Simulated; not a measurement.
# SiO2 (P4_2/mnm): notebook

The runs below take SiO2 through projected density of states, with LDA, PBE, PBEsol.

Program: an electronic-structure code. These are calculated values, not measurements. Logs are shortened: lines on timing, memory, paths and dates and some standing lists are left out, and cuts for length are marked.

## 1. Starting point

The structure is tetragonal, space group P4_2/mnm (No. 136). Conventional cell: a = 4.233 Å, b = 4.233 Å, c = 2.693 Å, α = 90.00°, β = 90.00°, γ = 90.00°. Si (site symmetry mmm) is surrounded by 6 O at 1.78 to 1.84 Å. Around O (site symmetry m2m) lie 3 Si at 1.78 to 1.84 Å.

The cell comes from a database or a generator and needn't be the stable form of this composition.

## 2. Projected density of states, LDA

Input file input.yaml:

```yaml
crystal:
  lattice:
    - [4.233169, 0.0, 0.0]
    - [0.0, 4.233169, 0.0]
    - [0.0, 0.0, 2.693495]
  atoms:
    - { symbol: Si, position: [0.0, 0.0, 0.0] }
    - { symbol: Si, position: [0.5, 0.5, 0.5] }
    - { symbol: O, position: [0.806839, 0.193161, 0.5] }
    - { symbol: O, position: [0.306839, 0.306839, 0.0] }
    - { symbol: O, position: [0.193161, 0.806839, 0.5] }
    - { symbol: O, position: [0.693161, 0.693161, 0.0] }
hamiltonian:
  xc: lda
  pseudopotentials: { kind: paw }
kpoints:
  mp_grid: { grid: [6, 6, 10] }
scf:
  occupations: { method: fermi_dirac, width: 0.05 }
  n_extra_bands: 15
output:
  forces: true
  stress: true
  eigenvalues: true
  dos: { projected: true, de: 0.05, nscf_kmesh: { grid: [9, 9, 15] } }
```

Potentials or basis: built-in PAW.

Run with:

```
dft run input.yaml --threads 2 --pin off --max-ram 5632MiB --backend cpu --events-out ev --progress --plain --runs-dir out
```

The log of the run:

```text
Warning: RAYON_NUM_THREADS=2 ignored (pool sized by the plan → 2); use --threads N
scf.n_extra_bands = 15 over 16 filled bands (N_el = 32.0): the run solves 31 bands
Engine: dft, x86_64-unknown-linux-gnu
Pseudopotentials: kind: paw
Pseudopotential: Si, paw, valence charge 4, recommended cutoff 420 eV (normal), Si.paw
Pseudopotential: O, paw, valence charge 6, recommended cutoff 420 eV (normal), O.paw
Functional definition: SPW92
  exchange = slater_x
  correlation = pw_c
Crystal: 6 atoms, lattice volume = 48.267 Å³
Basis set: ecut = 420 eV, 961 PW (Γ)
Bands: 31, of which v1, the nominal top of the filled ones, is band 16 counted from 1 (15 counted from 0)
Symmetry: 16 space group operations
Space group: P42/mnm (ITA 136), of the structure as read, at distance tolerance 3.6e-5 Å
k-points: 60 of 360
Non-local potential: Si, projectors of the file, l = 0: 2, l = 1: 2, l = 2: 2
Non-local potential: O, projectors of the file, l = 0: 2, l = 1: 2, l = 2: 1
PAW form: soft (Blöchl's): semilocal exchange-correlation on the pseudo side does not see the compensation charge
PAW frozen core: Si, regenerated for the run's functional, and the local potential with it (the file was generated under x = pbe(κ = 0.804, μ = 0.2195149727645171), c = pbe(β = 0.06672455060314922))
PAW frozen core: O, regenerated for the run's functional, and the local potential with it (the file was generated under x = pbe(κ = 0.804, μ = 0.2195149727645171), c = pbe(β = 0.06672455060314922))
PAW one-centre angular grid: Si, 110 points (default); XC on 64 Gauss nodes
PAW one-centre angular grid: O, 110 points (default); XC on 64 Gauss nodes
Initial density: superposition of atomic densities (neutral atoms: chi_scale 0, normalization atom), corrected by the library's trained network
Initial wavefunctions: pseudopotential atomic-orbital guess
Functional: x = slater, c = lda
SCF iter   1: F=—  HF=-3445.349221 eV  |F-HF|=—  |Δ(HF+E_count)|=         —  Δρ=1.54e-2  dr2=9.21e-2  ethr=1.77e-3  ⟨swp⟩=5.5  Hψ=9471  notcnv=0  defer=235
preconditioner: auto → none  [insulator: Δε(μ)=4.858 eV  Ē_g=21.222 eV  σ=0.050 eV  W_gap=1.00  n_scr=10 (ndim 8)  ℏωp=30.2 eV  f_vac=0.000  D(μ)=0.00/eV (n_scr^D=0)  ε∞_Penn≈3.0]
SCF iter   2: F=—  HF=-3445.323128 eV  |F-HF|=—  |Δ(HF+E_count)|=   2.61e-2  Δρ=5.02e-3  dr2=9.60e-3  ethr=2.88e-4  ⟨swp⟩=2.0  Hψ=2643  notcnv=0  defer=597
SCF iter   3: F=—  HF=-3445.320088 eV  |F-HF|=—  |Δ(HF+E_count)|=   3.04e-3  Δρ=8.05e-4  dr2=1.17e-4  ethr=3.00e-5  ⟨swp⟩=2.1  Hψ=1959  notcnv=0  defer=597
SCF iter   4: F=—  HF=-3445.320050 eV  |F-HF|=—  |Δ(HF+E_count)|=   3.85e-5  Δρ=8.69e-5  dr2=3.06e-6  ethr=3.66e-7  ⟨swp⟩=2.5  Hψ=2138  notcnv=0  defer=597
SCF iter   5: F=—  HF=-3445.320049 eV  |F-HF|=—  |Δ(HF+E_count)|=   1.22e-6  Δρ=1.09e-5  dr2=2.86e-8  ethr=9.56e-9  ⟨swp⟩=2.0  Hψ=2023  notcnv=0  defer=597
SCF iter   6: F=-3445.320049 eV  HF=-3445.320049 eV  |F-HF|=5.00e-11  |Δ(HF+E_count)|=   4.09e-9  Δρ=1.78e-6  dr2=4.31e-10  ethr=8.95e-11  ⟨swp⟩=7.7  Hψ=10178  notcnv=0
SCF 1 converged in 6 iterations: F = -3445.320049 eV  dr2 = 4.31e-10
NSCF: frozen V_eff on 120 k-points
SCF converged after 6 iterations
Free energy (F): -3445.320049 eV
Harris-Foulkes:  -3445.320049 eV  (|F-HF|=5.00e-11)
Internal energy: -3445.320049 eV  (E = F + TS)
E sigma→0 (E₀):  -3445.320049 eV
Fermi energy:    12.212446 eV
--- Per-component energies (eV) ---
  E_band       = 44.169112
  E_kinetic    = 804.927692
  E_local      = -1244.499222  (includes V_loc(G=0)·N_el)
  E_nonlocal   = 245.286553
  E_hartree    = 435.171951
  E_xc         = -404.919245
  E_vxc        = -474.754557  (∫ρ·V_xc dr)
  E_paw        = -1564.174336  (= ΣΔE_a)
  E_vpaw       = -157.145750  (= ΣTr[D̂ρ^β])
  E_aug_tail   = 0.010497  (compensation charges beyond the density's cutoff)
  E_ewald      = -1717.680287
  E_core_change = 0.556347  (= ΣΔE_core)
  E_smearing   = -0.000000  (= −TS)
  E_closure    = 0.000000  (closes the sum)
  Σ components = -3445.320049   (vs F -3445.320049, Δ=0.00e0)
--- Forces (eV/Å), atoms counted from 1 ---
  atom   1  Si    -0.00000000    -0.00000000    -0.00000000
  atom   2  Si     0.00000000    -0.00000000     0.00000000
  atom   3  O      0.09806266    -0.09806266    -0.00000000
  atom   4  O      0.09806266     0.09806266     0.00000000
  atom   5  O     -0.09806266     0.09806266     0.00000000
  atom   6  O     -0.09806266    -0.09806266    -0.00000000
  max |Σ_I F_I| component: 4.16e-17 eV/Å
--- Stress (GPa, compression-positive) ---
      -13.633251       0.000000       0.000000
        0.000000     -13.633251       0.000000
        0.000000       0.000000     -14.930453
  P = ⅓ Tr σ = -14.0657 GPa (-140.657 kbar)
--- Band table (eV; the first three rows and the last of 60) ---
  k-point 0: bands = ["-12.3311", "-8.7642", "-8.7642", "-8.5972", "-0.9406", "3.4097", "3.4097", "3.6383", "4.4252", "4.6963", "6.6432", "6.6432", "7.1691", "8.8347", "8.8347", "9.7022", "14.7097", "16.0444", "17.8079", "17.8079", "20.3855", "20.9303", "23.1851", "23.1851", "24.7478", "24.7999", "25.8411", "26.6235", "26.7706", "27.2342", "27.2342"]
  k-point 1: bands = ["-12.2000", "-8.6965", "-8.6965", "-8.5770", "-0.8951", "3.5202", "3.5202", "3.7815", "4.0468", "4.5148", "6.1896", "6.1896", "6.6796", "8.7438", "8.7438", "9.5888", "15.2042", "16.7431", "18.3779", "18.3779", "19.7850", "21.5792", "23.1545", "23.1545", "24.4010", "24.6776", "25.2198", "26.3995", "26.3995", "26.5011", "27.1229"]
  k-point 2: bands = ["-11.8171", "-8.5610", "-8.5113", "-8.5113", "-0.7897", "3.3158", "3.8389", "3.8389", "3.8428", "4.2033", "5.1497", "5.1497", "5.7489", "8.4533", "8.4533", "9.2321", "16.1735", "18.2963", "19.3443", "19.7225", "19.7225", "22.4355", "23.0413", "23.0413", "23.6083", "24.0484", "24.3249", "25.0865", "25.0865", "25.9791", "28.5000"]
  k-point 59: bands = ["-9.3621", "-9.3621", "-8.1802", "-8.1802", "-0.8877", "-0.8877", "1.7099", "1.7099", "5.2114", "5.2114", "5.3164", "5.3164", "7.9501", "7.9501", "8.2183", "8.2183", "16.3720", "16.3720", "20.1432", "20.1432", "21.0373", "21.0373", "23.3184", "23.3184", "24.6120", "24.6120", "24.9118", "24.9118", "26.2945", "26.2945", "28.3005"]
```

Run time: 8.6 s. Hardware: 2 threads of Intel Xeon Platinum 8488C (Sapphire Rapids), shared host; peak memory 0.4 GiB.

What came out:

```yaml
Free_energy: -3445.3200 eV
Pressure: -14.1 GPa
Largest_force: 0.139 eV/Å
Band_gap_on_the_k_mesh: 5.01 eV, direct
```

Forces on the atoms (eV/Å):
```
Si   0.000  0.000  0.000
Si   0.000  0.000  0.000
O    0.098 -0.098  0.000
O    0.098  0.098  0.000
O   -0.098  0.098  0.000
O   -0.098 -0.098  0.000
```

Stress tensor (GPa, compression positive):
```
-13.63   0.00   0.00
  0.00 -13.63   0.00
  0.00   0.00 -14.93
```

Levels at points of the mesh, in eV from the valence-band top:
```csv
k point,band 12,band 13,band 14,band 15,band 16,band 17,band 18,band 19,band 20,band 21
"(0.00, 0.00, 0.00)",-3.06,-2.53,-0.87,-0.87,0.00,5.01,6.34,8.11,8.11,10.68
"(0.00, 0.00, -0.50)",-4.51,-2.96,-2.96,-2.60,-2.60,8.44,8.44,12.01,12.01,12.08
"(0.00, -0.50, 0.00)",-3.76,-2.65,-2.65,-1.05,-1.05,7.16,7.16,8.66,8.66,10.55
"(0.00, -0.50, -0.50)",-3.87,-2.24,-2.24,-1.70,-1.70,8.24,8.24,9.30,9.30,11.80
"(-0.50, -0.50, 0.00)",-3.18,-2.58,-2.58,-2.20,-2.20,6.86,6.86,9.57,9.57,12.48
"(-0.50, -0.50, -0.50)",-4.39,-1.75,-1.75,-1.48,-1.48,6.67,6.67,10.44,10.44,11.34
```

States per cell in windows of 1 eV (zero at the valence-band top; states under -8 eV left out):
| from (eV) | total | O 2p | Si 3p | Si 3s | O 2s |
| --- | --- | --- | --- | --- | --- |
| -8.0 | 1.98 | 1.44 | 0.36 | 0.08 | 0.08 |
| -7.0 | 2.38 | 1.79 | 0.40 | 0.08 | 0.09 |
| -6.0 | 2.64 | 2.09 | 0.36 | 0.05 | 0.10 |
| -5.0 | 2.72 | 2.32 | 0.26 | 0.03 | 0.07 |
| -4.0 | 3.80 | 3.51 | 0.13 | 0.01 | 0.05 |
| -3.0 | 2.86 | 2.71 | 0.05 | 0.01 | 0.03 |
| -2.0 | 3.56 | 3.46 | 0.02 | 0.01 | 0.02 |
| -1.0 | 0.68 | 0.66 | 0.01 | 0.00 | 0.01 |
| 0.0 | 0.00 | 0.00 | 0.00 | 0.00 | 0.00 |
| 1.0 | 0.00 | 0.00 | 0.00 | 0.00 | 0.00 |
| 2.0 | 0.00 | 0.00 | 0.00 | 0.00 | 0.00 |
| 3.0 | 0.00 | 0.00 | 0.00 | 0.00 | 0.00 |
| 4.0 | 0.00 | 0.00 | 0.00 | 0.00 | 0.00 |
| 5.0 | 0.09 | 0.01 | 0.00 | 0.04 | 0.03 |
| 6.0 | 0.59 | 0.09 | 0.04 | 0.27 | 0.12 |
| 7.0 | 2.17 | 0.45 | 0.18 | 0.99 | 0.29 |

Caveat: the pressure holds a Pulay correction of +1.4 GPa for the finite cutoff; the PAW data sets come from PBE, with cores solved anew for the run's functional, which leaves a small shift of forces and pressure; the density of states is complete only up to the lowest level of the last band computed. A k mesh can miss the band edges.

## 3. Projected density of states, PBE

Edit input.yaml of step 2 so:

```diff
@@ -13,3 +13,3 @@
 hamiltonian:
-  xc: lda
+  xc: pbe
   pseudopotentials: { kind: paw }
@@ -25 +25,5 @@
   dos: { projected: true, de: 0.05, nscf_kmesh: { grid: [9, 9, 15] } }
+  write_density: true
+  write_potential: true
+  elf: true
+  volumetric_format: npy
```

Potentials or basis: built-in PAW.

Run with:

```
dft run input.yaml --threads 2 --pin off --max-ram 5632MiB --backend cpu --events-out ev --progress --plain --runs-dir out
```

The log of the run:

```text
Warning: RAYON_NUM_THREADS=2 ignored (pool sized by the plan → 2); use --threads N
scf.n_extra_bands = 15 over 16 filled bands (N_el = 32.0): the run solves 31 bands
[... 4 set-up lines as earlier in the session ...]
Functional definition: PBE
  parameter kappa = 0.804
[... 54 lines left out ...]
  atom   5  O     -0.00815686     0.00815686    -0.00000000
  atom   6  O     -0.00815686    -0.00815686    -0.00000000
  max |Σ_I F_I| component: 1.73e-18 eV/Å
--- Stress (GPa, compression-positive) ---
        0.133001       0.000000       0.000000
        0.000000       0.133001       0.000000
        0.000000       0.000000      -0.531000
  P = ⅓ Tr σ = -0.0883 GPa (-0.883 kbar)
--- Band table (eV; the first three rows and the last of 60) ---
  k-point 0: bands = ["-12.1877", "-8.7319", "-8.7319", "-8.5577", "-0.6028", "3.7933", "3.7933", "4.0794", "4.7921", "5.0644", "6.9867", "6.9867", "7.5108", "9.1563", "9.1563", "10.0062", "15.0378", "16.6100", "18.2994", "18.2994", "21.1013", "21.4982", "23.7492", "23.7492", "25.3474", "25.4820", "26.4127", "27.2159", "27.4042", "27.8027", "27.8027"]
  k-point 1: bands = ["-12.0591", "-8.6669", "-8.6669", "-8.5401", "-0.5536", "3.9031", "3.9031", "4.2205", "4.4217", "4.8870", "6.5394", "6.5394", "7.0108", "9.0664", "9.0664", "9.8958", "15.5460", "17.3001", "18.8708", "18.8708", "20.4460", "22.2001", "23.7205", "23.7205", "25.0092", "25.3543", "25.8091", "26.9788", "26.9788", "27.1055", "27.7211"]
  k-point 2: bands = ["-11.6843", "-8.5298", "-8.4896", "-8.4896", "-0.4355", "3.6999", "4.2197", "4.2197", "4.2218", "4.6358", "5.5132", "5.5132", "6.0642", "8.7790", "8.7790", "9.5486", "16.5554", "18.8344", "19.9812", "20.2232", "20.2232", "23.0698", "23.6148", "23.6148", "24.2365", "24.6610", "24.9876", "25.6695", "25.6695", "26.5458", "29.1108"]
  k-point 59: bands = ["-9.3159", "-9.3159", "-8.1708", "-8.1708", "-0.4879", "-0.4879", "2.1347", "2.1347", "5.5541", "5.5541", "5.6817", "5.6817", "8.2861", "8.2861", "8.5370", "8.5370", "16.8373", "16.8373", "20.7242", "20.7242", "21.6091", "21.6091", "23.9143", "23.9143", "25.1980", "25.1980", "25.5430", "25.5430", "27.0282", "27.0282", "28.9460"]
```

rho_z.tsv:

```text
# z_ang	rho[e/angstrom^3]
# format = dft-planar-average/11
# lattice	4.233169000	0.000000000	0.000000000
# lattice	0.000000000	4.233169000	0.000000000
# lattice	0.000000000	0.000000000	2.693495000
# sites	6
# site	14	0.000000000	0.000000000	0.000000000
# site	14	2.116584500	2.116584500	1.346747500
# site	8	3.415485843	0.817683157	1.346747500
# site	8	1.298901343	1.298901343	0.000000000
# site	8	0.817683157	3.415485843	1.346747500
# site	8	2.934267657	2.934267657	0.000000000
0.000000	8.853871e-1
0.134675	8.402450e-1
0.269350	7.252569e-1
0.404024	5.900990e-1
0.538699	4.895078e-1
0.673374	4.542286e-1
[... 12 lines left out ...]
2.424145	7.252569e-1
2.558820	8.402450e-1
```

Run time: 7.6 s. Hardware: 2 threads of Intel Xeon Platinum 8488C (Sapphire Rapids), shared host; peak memory 0.43 GiB.

What came out:

| Quantity | Value |
| --- | --- |
| Free energy | -3547.0186 eV |
| Pressure | -0.1 GPa |
| Largest force | 0.012 eV/Å |
| Band gap on the k mesh | 5.03 eV, direct |

Forces on the atoms (eV/Å):
```
Si   0.000  0.000  0.000
Si   0.000  0.000  0.000
O    0.008 -0.008  0.000
O    0.008  0.008  0.000
O   -0.008  0.008  0.000
O   -0.008 -0.008  0.000
```

Stress tensor (GPa, compression positive):
```
 0.13  0.00  0.00
 0.00  0.13  0.00
 0.00  0.00 -0.53
```

Levels at points of the mesh, in eV from the valence-band top:
```tsv
k point	band 14	band 15	band 16	band 17	band 18	band 19
(0.00, 0.00, 0.00)	-0.85	-0.85	0.00	5.03	6.60	8.29
(0.00, 0.00, -0.50)	-2.88	-2.56	-2.56	8.65	8.65	12.25
(0.00, -0.50, 0.00)	-2.61	-1.04	-1.04	7.30	7.30	8.89
(0.00, -0.50, -0.50)	-2.20	-1.67	-1.67	8.45	8.45	9.48
(-0.50, -0.50, 0.00)	-2.54	-2.16	-2.16	7.02	7.02	9.79
(-0.50, -0.50, -0.50)	-1.72	-1.47	-1.47	6.83	6.83	10.72
```

States per cell in windows of 1 eV (zero at the valence-band top; states under -8 eV left out):
| from (eV) | total | O 2p | Si 3p | Si 3s | O 2s |
| --- | --- | --- | --- | --- | --- |
| -8.0 | 1.90 | 1.38 | 0.34 | 0.08 | 0.08 |
| -7.0 | 2.31 | 1.74 | 0.39 | 0.08 | 0.08 |
| -6.0 | 2.68 | 2.12 | 0.38 | 0.06 | 0.10 |
| -5.0 | 2.68 | 2.28 | 0.27 | 0.03 | 0.07 |
| -4.0 | 3.87 | 3.57 | 0.14 | 0.01 | 0.05 |
| -3.0 | 2.85 | 2.70 | 0.05 | 0.01 | 0.03 |
| -2.0 | 3.66 | 3.55 | 0.02 | 0.01 | 0.02 |
| -1.0 | 0.75 | 0.73 | 0.01 | 0.00 | 0.01 |
| 0.0 | 0.00 | 0.00 | 0.00 | 0.00 | 0.00 |
| 1.0 | 0.00 | 0.00 | 0.00 | 0.00 | 0.00 |
| 2.0 | 0.00 | 0.00 | 0.00 | 0.00 | 0.00 |
| 3.0 | 0.00 | 0.00 | 0.00 | 0.00 | 0.00 |
| 4.0 | 0.00 | 0.00 | 0.00 | 0.00 | 0.00 |
| 5.0 | 0.07 | 0.01 | 0.00 | 0.04 | 0.03 |
| 6.0 | 0.38 | 0.06 | 0.02 | 0.18 | 0.09 |
| 7.0 | 2.05 | 0.41 | 0.18 | 0.94 | 0.28 |

Caveat: the pressure holds a Pulay correction of +1.0 GPa for the finite cutoff; the density of states is complete only up to the lowest level of the last band computed. PBE gaps usually lie below the measured ones, often by a third to a half.

## 4. Projected density of states, PBEsol

Edit input.yaml of step 3 so:

```diff
@@ -13,3 +13,3 @@
 hamiltonian:
-  xc: pbe
+  xc: pbesol
   pseudopotentials: { kind: paw }
@@ -25,5 +25 @@
   dos: { projected: true, de: 0.05, nscf_kmesh: { grid: [9, 9, 15] } }
-  write_density: true
-  write_potential: true
-  elf: true
-  volumetric_format: npy
```

Run with:

```
dft run input.yaml --threads 2 --pin off --max-ram 5632MiB --backend cpu --events-out ev --progress --plain --runs-dir out
```

It took 6.8 s on 2 threads of Intel Xeon Platinum 8488C (Sapphire Rapids), shared host; peak memory 0.41 GiB.

Results (log left out):

```
Free energy            : -3492.7964 eV
Pressure               : -6.7 GPa
Largest force          : 0.041 eV/Å
Band gap on the k mesh : 4.98 eV, direct
```

Forces on the atoms (eV/Å):
```
Si   0.000  0.000  0.000
Si   0.000  0.000  0.000
O    0.029 -0.029  0.000
O    0.029  0.029  0.000
O   -0.029  0.029  0.000
O   -0.029 -0.029  0.000
```

Stress tensor (GPa, compression positive):
```
-6.41  0.00  0.00
 0.00 -6.41  0.00
 0.00  0.00 -7.13
```

Levels at points of the mesh, in eV from the valence-band top:
```tsv
k point	band 13	band 14	band 15	band 16	band 17	band 18	band 19	band 20
(0.00, 0.00, 0.00)	-2.51	-0.86	-0.86	0.00	4.98	6.43	8.13	8.13
(0.00, 0.00, -0.50)	-2.94	-2.94	-2.60	-2.60	8.57	8.57	12.12	12.12
(0.00, -0.50, 0.00)	-2.63	-2.63	-1.06	-1.06	7.22	7.22	8.71	8.71
(0.00, -0.50, -0.50)	-2.22	-2.22	-1.69	-1.69	8.35	8.35	9.34	9.34
(-0.50, -0.50, 0.00)	-2.58	-2.58	-2.19	-2.19	6.93	6.93	9.64	9.64
(-0.50, -0.50, -0.50)	-1.74	-1.74	-1.49	-1.49	6.73	6.73	10.52	10.52
```

States per cell in windows of 0.5 eV (zero at the valence-band top; states under -8 eV left out):
```
from (eV)  total  O 2p  Si 3p  Si 3s  O 2s
     -8.0   0.98  0.70   0.18   0.04  0.04
     -7.5   0.95  0.70   0.17   0.04  0.04
     -7.0   0.98  0.72   0.17   0.04  0.04
     -6.5   1.34  1.01   0.23   0.04  0.05
     -6.0   1.38  1.07   0.21   0.03  0.06
     -5.5   1.27  1.03   0.17   0.02  0.04
     -5.0   1.16  0.96   0.13   0.01  0.03
     -4.5   1.50  1.29   0.13   0.01  0.04
     -4.0   1.73  1.56   0.09   0.01  0.03
     -3.5   2.12  1.98   0.05   0.01  0.02
     -3.0   1.11  1.05   0.02   0.00  0.01
     -2.5   1.71  1.62   0.02   0.01  0.01
     -2.0   1.84  1.77   0.01   0.00  0.01
     -1.5   1.80  1.75   0.01   0.00  0.01
     -1.0   0.64  0.62   0.01   0.00  0.01
     -0.5   0.18  0.18   0.00   0.00  0.00
      0.0   0.00  0.00   0.00   0.00  0.00
      0.5   0.00  0.00   0.00   0.00  0.00
      1.0   0.00  0.00   0.00   0.00  0.00
      1.5   0.00  0.00   0.00   0.00  0.00
      2.0   0.00  0.00   0.00   0.00  0.00
      2.5   0.00  0.00   0.00   0.00  0.00
      3.0   0.00  0.00   0.00   0.00  0.00
      3.5   0.00  0.00   0.00   0.00  0.00
      4.0   0.00  0.00   0.00   0.00  0.00
      4.5   0.00  0.00   0.00   0.00  0.00
      5.0   0.02  0.00   0.00   0.01  0.01
      5.5   0.06  0.01   0.00   0.03  0.02
      6.0   0.12  0.02   0.01   0.06  0.03
      6.5   0.32  0.05   0.02   0.14  0.06
      7.0   0.92  0.17   0.07   0.42  0.14
      7.5   1.16  0.24   0.11   0.53  0.15
```

Caveat: the pressure holds a Pulay correction of +1.1 GPa for the finite cutoff; the PAW data sets come from PBE, with cores solved anew for the run's functional, which leaves a small shift of forces and pressure; the density of states is complete only up to the lowest level of the last band computed.

## 5. The runs side by side

```csv
level,gap on the mesh (eV),pressure (GPa),largest force (eV/Å)
LDA,5.01,-14.1,0.14
PBE,5.03,-0.1,0.01
PBEsol,4.98,-6.7,0.04
```

Alike in all rows: task projected density of states; potentials or basis built-in PAW; no spin polarisation; cell as given; k mesh 6 × 6 × 10; cutoff (eV) 420; smearing fermi-dirac 0.05 eV.

On the cell as given the gap runs from 4.98 eV (PBEsol) to 5.03 eV (PBE). The pressure there spans -14.1 GPa (LDA) to -0.1 GPa (PBE); a positive pressure means that this level wants a larger cell, a negative one a smaller.

Caveats: the density of states is complete only up to the lowest level of the last band computed; the PAW data sets come from PBE, with cores solved anew for the run's functional, which leaves a small shift of forces and pressure (some runs).

Total energies depend on the potentials used, so only differences within one code and one set of settings carry meaning.
